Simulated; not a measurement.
Input for the program (plane-wave DFT, PAW):

```yaml
crystal:
  lattice:
    - [4.3053356662, 0.0, 0.0]
    - [0.0, 4.3053356662, 0.0]
    - [0.0, 0.0, 4.3053356662]
  atoms:
    - { symbol: Ba, position: [0.0, 0.0, 0.0] }
    - { symbol: Cd, position: [0.5, 0.5, 0.5] }
basis:
  ecutwfc: 420
kpoints:
  mp_grid: { grid: [10, 10, 10] }
hamiltonian:
  xc: pbesol
scf:
  occupations: { method: gaussian, width: 0.1 }
output:
  forces: true
  stress: true
  eigenvalues: true
```

Command:
```bash
dft run input.yaml --threads 1 --pin off --max-ram 1331MiB --backend cpu --events-out ev --progress --plain --runs-dir out
```

These are results of DFT PBEsol, scalar-relativistic, plane waves, PAW, not measurements.

Abridged output:

```
Pseudopotentials: kind: paw
Pseudopotential: Ba, paw, valence charge 10, recommended cutoff 420 eV (normal)
Pseudopotential: Cd, paw, valence charge 20, recommended cutoff 420 eV (normal)
Functional definition: PBEsol
Crystal: 2 atoms, lattice volume = 79.803 Å³
Basis set: ecut = 420 eV, 1551 PW (Γ), exchange–correlation on 60×60×60 points (8 copies of the dense FFT grid, shifted against one another)
Bands: 19, of which v1, the nominal top of the filled ones, is band 15 counted from 1 (14 counted from 0)
Symmetry: 48 space group operations
Space group: Pm-3m (ITA 221), of the structure as read, at distance tolerance 4.3e-5 Å
k-points: 56 of 1000
Initial density: superposition of atomic densities (neutral atoms: chi_scale 0, normalization atom), corrected by the library's trained network
Initial wavefunctions: pseudopotential atomic-orbital guess
Functional: x = pbesol(κ = 0.804, μ = 0.12345679), c = pbesol(β = 0.046)
SCF iter   1: F=—  HF=-14047.232745 eV  |F-HF|=—  |Δ(HF+E_count)|=         —  Δρ=2.33e-3  dr2=3.09e-3  ethr=1.77e-3  ⟨swp⟩=7.3  Hψ=5893  notcnv=0
SCF iter   2: F=—  HF=-14047.232357 eV  |F-HF|=—  |Δ(HF+E_count)|=   3.87e-4  Δρ=9.03e-4  dr2=5.54e-4  ethr=1.03e-5  ⟨swp⟩=2.1  Hψ=2313  notcnv=0
SCF iter   3: F=—  HF=-14047.232277 eV  |F-HF|=—  |Δ(HF+E_count)|=   7.99e-5  Δρ=3.51e-4  dr2=1.37e-4  ethr=1.85e-6  ⟨swp⟩=1.9  Hψ=1228  notcnv=0
SCF iter   4: F=—  HF=-14047.232249 eV  |F-HF|=—  |Δ(HF+E_count)|=   2.84e-5  Δρ=7.35e-5  dr2=7.13e-6  ethr=4.56e-7  ⟨swp⟩=2.2  Hψ=1363  notcnv=0
SCF iter   5: F=—  HF=-14047.232264 eV  |F-HF|=—  |Δ(HF+E_count)|=   1.48e-5  Δρ=1.53e-5  dr2=1.47e-7  ethr=2.38e-8  ⟨swp⟩=2.0  Hψ=1786  notcnv=0
SCF iter   6: F=-14047.232264 eV  HF=-14047.232264 eV  |F-HF|=2.32e-9  |Δ(HF+E_count)|=   2.93e-8  Δρ=3.06e-6  dr2=8.20e-9  ethr=3.33e-10  ⟨swp⟩=6.8  Hψ=5422  notcnv=0
SCF 1 converged in 6 iterations: F = -14047.232264 eV  dr2 = 8.20e-9
SCF converged after 6 iterations
Free energy (F): -14047.232264 eV
Harris-Foulkes:  -14047.232264 eV  (|F-HF|=2.32e-9)
Internal energy: -14047.223939 eV  (E = F + TS)
E sigma→0 (E₀):  -14047.228101 eV
Entropy (-TS):   -0.008325 eV (-4.163 meV/atom)
Fermi energy:    8.218306 eV
--- Per-component energies (eV) ---
  E_band       = -569.757832
  E_kinetic    = 671.717748
  E_local      = -4414.422447  (includes V_loc(G=0)·N_el)
  E_nonlocal   = 92.906626
  E_hartree    = 2004.899763
  E_xc         = -340.945303
  E_vxc        = -354.813049  (∫ρ·V_xc dr)
  E_paw        = -9153.032431  (= ΣΔE_a)
  E_vpaw       = -574.944440  (= ΣTr[D̂ρ^β])
  E_aug_tail   = 0.000010  (compensation charges beyond the density's cutoff)
  E_ewald      = -2908.841298
  E_core_change = 0.493393  (= ΣΔE_core)
  E_smearing   = -0.008325  (= −TS)
--- Forces (eV/Å), atoms counted from 1 ---
  atom   1  Ba     0.00000000     0.00000000     0.00000000
  atom   2  Cd     0.00000000     0.00000000     0.00000000
--- Stress (GPa, compression-positive) ---
       -2.032377       0.000000       0.000000
        0.000000      -2.032377       0.000000
        0.000000       0.000000      -2.032377
  P = ⅓ Tr σ = -2.0324 GPa (-20.324 kbar)
--- Band table (eV; the first three rows and the last of 56) ---
  k-point 0: bands = ["-94.2424", "-55.3178", "-55.3178", "-55.3178", "-20.2002", "-5.2288", "-5.2288", "-5.2288", "-0.2454", "-0.2454", "-0.1710", "-0.1710", "-0.1710", "3.2344", "8.9164", "8.9164", "11.6350", "11.6350", "11.6350"]
  k-point 1: bands = ["-94.2424", "-55.3178", "-55.3178", "-55.3178", "-20.1980", "-5.2695", "-5.2261", "-5.2261", "-0.2440", "-0.2346", "-0.1710", "-0.1710", "-0.1704", "3.3459", "8.8823", "8.9478", "11.2714", "11.2714", "11.3003"]
  k-point 2: bands = ["-94.2424", "-55.3178", "-55.3178", "-55.3178", "-20.1923", "-5.3735", "-5.2189", "-5.2189", "-0.2403", "-0.2067", "-0.1711", "-0.1711", "-0.1688", "3.6645", "8.5310", "9.0348", "10.7112", "10.7112", "11.1196"]
  k-point 55: bands = ["-94.2424", "-55.3179", "-55.3179", "-55.3179", "-20.1340", "-5.5129", "-5.5129", "-5.5129", "-0.1768", "-0.1768", "-0.1768", "-0.0821", "-0.0821", "6.7457", "7.2715", "7.2715", "7.2715", "13.0004", "13.0004"]
```

The run converged.

Run time: the PBEsol single point behind this (2 atoms in its input) took 2 s of wall time on one thread (processor not recorded). The program was a development build.
